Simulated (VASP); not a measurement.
Here is a VASP 6.6.1 calculation.

File INCAR:

```
SYSTEM = AlIr
PREC = Accurate
ENCUT = 520
EDIFF = 1E-7
ISMEAR = -1
SIGMA = 0.05
LREAL = .FALSE.
LASPH = .TRUE.
NELM = 60
ALGO = Normal
ISIF = 2
LWAVE = .FALSE.
LCHARG = .FALSE.
GGA = PS
NBANDS = 13
```

KPOINTS

```
regular mesh
0
G
  9 9 9
  0 0 0
```

The input POSCAR:

```
AlIr
1.0
    2.9945548500      0.0000000000      0.0000000000
    0.0000000000      2.9945548500      0.0000000000
    0.0000000000      0.0000000000      2.9945548500
Ir Al
1 1
Direct
    0.5131490000      0.5035390000      0.4860590000
    0.0136630000     -0.0003960000      0.0004510000
```

Potentials or basis: VASP PAW PBE potentials, release 64 (Ir, Al).

Command:

```sh
$ cat potpaw_PBE.64/Ir/POTCAR potpaw_PBE.64/Al/POTCAR > POTCAR
$ mpirun -np 1 vasp_std > vasp.out
```

Problem. Estimate the largest force.

Solution. 0.329 eV/Å.

Problem. Estimate the pressure.

Solution. -0.9 GPa.

Problem. Predict the band gap on the k mesh.

Solution. None (metal or under the smearing width).

Forces in eV/Å, atoms in the order of the input:
```
Ir   0.011 -0.087  0.317
Al  -0.011  0.087 -0.317
```

Caveat: the PAW data sets were made with another functional, which shifts forces and pressure a little. The run has no spin-orbit coupling, so splittings on Ir are missing.

Cost: the PBEsol single point behind this (2 atoms in its input) took 50 s on one MPI rank of Intel Xeon Platinum 8488C (Sapphire Rapids). The host was shared with other jobs.
